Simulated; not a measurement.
The calculation used an electronic-structure code, DFT PBE, scalar-relativistic, plane waves, PAW. Settings: cutoff 420 eV, Γ-centred meshes no coarser than 0.19 Å⁻¹ for metals and 0.3 Å⁻¹ for insulators (2π included), Gaussian smearing.

These are static lattice energies at zero pressure. The comparison covers the computed candidates alone. For metals, differences of a few meV/atom aren't resolved. No run is spin-polarised.

4 distinct structures were compared, and only named types are asked about.

Q: Which is lower for Cr₃C, the A15 or the Ni3Sn (D0_19) structure, and by how much?

A: The A15 structure, by 118 meV/atom. It takes 9.6 Å³/atom against 9.7.

Q: Which is lower for Cr₃C, the Na3As or the Ni3Sn (D0_19) structure, and by how much?

A: The Na3As structure, by 65 meV/atom. It takes 10.0 Å³/atom against 9.7.

Q: Which is lower for Cr₃C, the Na3As or the A15 structure, and by how much?

A: The A15 structure, by 53 meV/atom. It takes 9.6 Å³/atom against 10.0.

Run times: 6 of the runs behind this (PBE cell relaxation; inputs of 2 to 16 atoms) needed 10 s to 4.9 min of wall time each (median 81 s), on 1 to 4 threads of Arm Neoverse V1 or Intel Xeon 6975P-C (Granite Rapids), where recorded. Some hosts were shared with other jobs. The program was a development build.
